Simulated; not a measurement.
# Al₃Ni₂: stable or not

It was relaxed at this level from a Materials Project cell.

Level of theory: DFT PBE, scalar-relativistic, plane waves, PAW. The final run on the 5-atom cell used 420 eV, a Γ-centred 12×12×8 mesh, 0.10 eV smearing and no spin polarisation.

```
Al Ni
1.0
     4.04298    0.00000    0.00000
    -2.02149    3.50132    0.00000
     0.00000    0.00000    4.90504
Al Ni
3 2
Direct
  0.00000 0.00000 0.00000
  0.33333 0.66667 0.64756
  0.66667 0.33333 0.35244
  0.33333 0.66667 0.14648
  0.66667 0.33333 0.85352
```

Formation energies are uncorrected and refer to the elements' standard structures at the same level.

Q: These tests were run: energy against the elements; random kick, then relaxation without symmetry; phonons on a 2×2×2 q mesh. What do they show?

A:

```
                                         test                         result
                  energy against the elements                  −0.61 eV/atom
random kick, then relaxation without symmetry                        returns
                    phonons on a 2×2×2 q mesh  no imaginary mode on the mesh
```

It fails none of these tests. Competing phases weren't compared here.

Trial moments died out on the coarse mesh, so the last step has no spin; another magnetic start might hold. The kick test ran on a coarse mesh. The run for the phonons used a 12×12×8 k mesh and Fermi–Dirac smearing of 0.15 eV.

Wall times, where recorded: PBE single point (5 atoms), 10 s; PBE cell relaxation (2 runs, 5 atoms), 30 to 60 s each; PBE phonon run, 36 min. They ran on one thread of Arm Neoverse V1. Launch command: `dft run input.yaml --threads 1 --pin off --max-ram 2560MiB --backend cpu --events-out ev --progress --plain --runs-dir out`. This isn't a like-for-like benchmark. The hosts were shared, so the times are rough. The program was a development build.
